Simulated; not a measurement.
ZnCl2 (started from an entry of an open crystallographic database), relaxed with r2SCAN+rVV10 in a PAW code. It is trigonal, R-3m (No. 166); a = 3.535 Å, c = 17.427 Å in the conventional setting, 20.95 Å³ an atom. Zn has 6 Cl at 2.45 Å; Cl has 3 Zn at 2.45 Å.

The axes x, y and z are those of this cell:
```yaml
crystal:
  lattice:
    - [1.76727, 1.02033, 5.80912]
    - [-1.76727, 1.02033, 5.80912]
    - [0.00000, -2.04067, 5.80912]
  atoms:
    - { symbol: Zn, position: [0.00000, 0.00000, 0.00000] }
    - { symbol: Cl, position: [0.25512, 0.25512, 0.25512] }
    - { symbol: Cl, position: [0.74488, 0.74488, 0.74488] }
```

Unstrained: PBE gives an indirect gap of 4.303 eV, from k = (0.328, 0.458, 0.458) to Γ; the least direct gap is 4.392 eV at Γ. With r2SCAN the valence top lies at k = (0.328, 0.458, 0.458) and the conduction bottom at F, 4.993 eV higher; the smallest vertical gap, at F, is 5.059 eV. The lowest empty level at Γ lies only 36 meV higher, so the place of the conduction bottom isn't settled. HSE06 gives an indirect gap of 5.849 eV, from k = (0.328, 0.458, 0.458) to Γ; the least direct gap is 5.971 eV at Γ. Meshes: PBE 8×8×8, r2SCAN 8×8×8, HSE06 6×6×6. Strains are changes of length per length, and xy shears are angles. After each strain the atoms were relaxed again with r2SCAN+rVV10 in this cell and within any symmetry left, so distortions that break it or need a larger cell weren't tested; points keep the names that they have in the unstrained zone. (Simulation; spin polarisation is off.)

Q: For epitaxial +4.59 % in the xy plane, how far does the free direction move, and what happens to the gap?

A: The normal strain at zero normal stress is -3.22 %, 0.70 of the in-plane strain with the sign turned. PBE: the gap goes from 4.303 to 3.763 eV (-0.540 eV); the edges go from (0.328, 0.458, 0.458) → Γ to (-0.010, 1/6, -0.177) → Γ. r2SCAN: the gap goes from 4.993 to 4.448 eV (-0.545 eV); the edges go from (0.328, 0.458, 0.458) → F to (-0.010, 1/6, -0.177) → Γ. HSE06: the gap goes from 5.849 to 5.251 eV (-0.599 eV).

Q: Estimate what uniaxial +5.68 % along z, other directions held does to the gap.

A: PBE: the gap goes from 4.303 to 4.316 eV (+0.013 eV); the edges go from (0.328, 0.458, 0.458) → Γ to (0.370, 0.469, 0.469) → Γ. r2SCAN: the gap goes from 4.993 to 5.035 eV (+0.043 eV); the edges go from (0.328, 0.458, 0.458) → F to (0.370, 0.469, 0.469) → Γ. HSE06: the gap goes from 5.849 to 5.856 eV (+0.007 eV); the edges go from (0.328, 0.458, 0.458) → Γ to (0.370, 0.469, 0.469) → Γ.

Q: Estimate what biaxial -0.92 % in x and y, z held does to the gap.

A: PBE: the gap goes from 4.303 to 4.356 eV (+0.053 eV); the edges go from (0.328, 0.458, 0.458) → Γ to (0.370, 0.469, 0.469) → Γ. r2SCAN: the gap goes from 4.993 to 4.962 eV (-0.031 eV); the edges go from (0.328, 0.458, 0.458) → F to (0.370, 0.469, 0.469) → F. HSE06: the gap goes from 5.849 to 5.912 eV (+0.063 eV); the edges go from (0.328, 0.458, 0.458) → Γ to (0.370, 0.469, 0.469) → Γ.

Q: Apply xy shear, engineering strain (angle) -4.56 %. How far does the gap move, against the unstrained cell?

A: PBE: the gap goes from 4.303 to 4.216 eV (-0.087 eV); the edges go from (0.328, 0.458, 0.458) → Γ to (0.458, 0.297, 0.458) → Γ. r2SCAN: the gap goes from 4.993 to 4.796 eV (-0.197 eV); the edges go from (0.328, 0.458, 0.458) → F to (0.458, 0.297, 0.458) → F. HSE06: the gap goes from 5.849 to 5.753 eV (-0.096 eV); the edges go from (0.328, 0.458, 0.458) → Γ to (0.458, 0.297, 0.458) → Γ.

Where an edge lies off the special points, it is a point of the mesh or the k point where a search put PBE's edge or least direct gap, reused for the other functionals, whose own edges may lie a little apart.

Coordinates of k points refer to the reciprocal vectors of the primitive cell of the runs.

Wall times with 3 atoms in the input: PBE single point (5 runs), 1.3 to 4.8 s each; r2SCAN single point (5 runs), 3.6 to 11 s each; HSE06 single point (5 runs), 71 s to 1.9 min each. They ran on 4 threads of Arm Neoverse V1. Launch command: `dft run input.yaml --threads 4 --pin off --max-ram 4608MiB --backend cpu --events-out ev --progress --plain --runs-dir out`. The times give a sense of scale, and aren't a controlled comparison. The hosts were shared, and the program was a development build.
